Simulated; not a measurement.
CH2F2 on the (100) surface of GaN, space group P6_3mc (No. 186) (top face towards +c; held atoms: 1, 2, 3, 4, 5, 6, 7, 8, 9, 10, 11, 12), one molecule per 33.3 Å². Starting structure (upright, lowest atom F over a bridge N-N site; the molecule's atoms stand last):

```xyz
29
Lattice="6.3931 0.0000 0.0000 0.0000 5.2086 0.0000 0.0000 0.0000 26.7154" Properties=species:S:1:pos:R:3 pbc="T T T"
Ga    3.1966    0.0042    8.0000
Ga    0.0000    0.0042    8.0000
N     3.1966    3.2511    8.0000
N     0.0000    3.2511    8.0000
Ga    4.7948    2.6085    8.9228
Ga    1.5983    2.6085    8.9228
N     4.7948    0.6468    8.9228
N     1.5983    0.6468    8.9228
Ga    4.7948    0.0042   10.7683
Ga    1.5983    0.0042   10.7683
N     4.7948    3.2511   10.7683
N     1.5983    3.2511   10.7683
Ga    0.0000    2.5968   11.6373
Ga    3.1966    2.5968   11.6373
N     0.0000    0.6409   11.6655
N     3.1966    0.6409   11.6655
Ga    0.0000    0.0225   13.6205
Ga    3.1966    0.0225   13.6205
N     0.0000    3.2756   13.5560
N     3.1966    3.2756   13.5560
Ga    1.5983    2.4462   14.1829
Ga    4.7948    2.4462   14.1829
N     1.5983    0.6394   14.4377
N     4.7948    0.6394   14.4377
F     3.9957    4.5618   18.5837
C     4.7876    4.4667   17.4557
F     3.9957    4.5618   16.3277
H     5.3156    3.4910   17.4557
H     5.5316    5.2897   17.4557
```

These are results of an electronic-structure code, DFT PBE+D3(BJ), scalar-relativistic, plane waves, PAW, not measurements. Plane waves to 420 eV, a k mesh through Γ of 3×3×1 on the computed 29-atom cell and Gaussian smearing (0.05 eV); no spin polarisation. A dipole correction removes the field between periodic images along c.

E_ads is per molecule, from the clean relaxed slab and the free relaxed molecule; negative means bound; no zero-point or thermal terms, forces under 0.04 eV/Å, and the free molecule is spin-polarised where open-shell. Heights count from the highest slab atom.

**Question.** What does it relax to?

**Answer.** E_ads = -0.50 eV; the molecule stays whole. Final structure after 29 steps:

```
CELL_PARAMETERS angstrom
6.39313 0.00000 0.00000
0.00000 5.20857 0.00000
0.00000 0.00000 26.71538
ATOMIC_POSITIONS crystal
Ga 0.50000 0.00081 0.29945
Ga 0.00000 0.00081 0.29945
N 0.50000 0.62419 0.29945
N 0.00000 0.62419 0.29945
Ga 0.75000 0.50081 0.33399
Ga 0.25000 0.50081 0.33399
N 0.75000 0.12419 0.33399
N 0.25000 0.12419 0.33399
Ga 0.75000 0.00081 0.40308
Ga 0.25000 0.00081 0.40308
N 0.75000 0.62419 0.40308
N 0.25000 0.62419 0.40308
Ga 0.99977 0.49914 0.43577
Ga 0.50029 0.49934 0.43579
N 0.99997 0.12335 0.43665
N 0.49998 0.12356 0.43659
Ga 0.99985 0.00420 0.50939
Ga 0.49973 0.00464 0.50917
N 0.99973 0.62831 0.50737
N 0.50053 0.62860 0.50756
Ga 0.25000 0.46988 0.53079
Ga 0.75029 0.47257 0.53260
N 0.24996 0.12236 0.54049
N 0.74966 0.12211 0.54033
F 0.51121 0.78602 0.65958
C 0.70958 0.82336 0.64250
F 0.77119 0.59174 0.61870
H 0.81614 0.84730 0.67437
H 0.71424 0.97448 0.61353
```

Each end is the local minimum that its start leads to.

Wall-clock times, where recorded: PBE+D3(BJ) cell relaxation (4 atoms), 4.7 s on 8 threads; PBE+D3(BJ) single point (3 runs, 5 to 29 atoms), 3.5 to 43 s each on 4 threads; PBE+D3(BJ) relaxation (4 runs, 24 to 29 atoms), 3.1 to 34 min each on 4 threads. They ran on various Arm Neoverse and Intel Xeon processors. Launch command of the longest: `dft run input.yaml --threads 4 --pin off --max-ram 10240MiB --backend cpu --events-out ev --progress --plain --runs-dir out`. Each time covers all that its run computed. The hosts were shared, and the program was a development build.
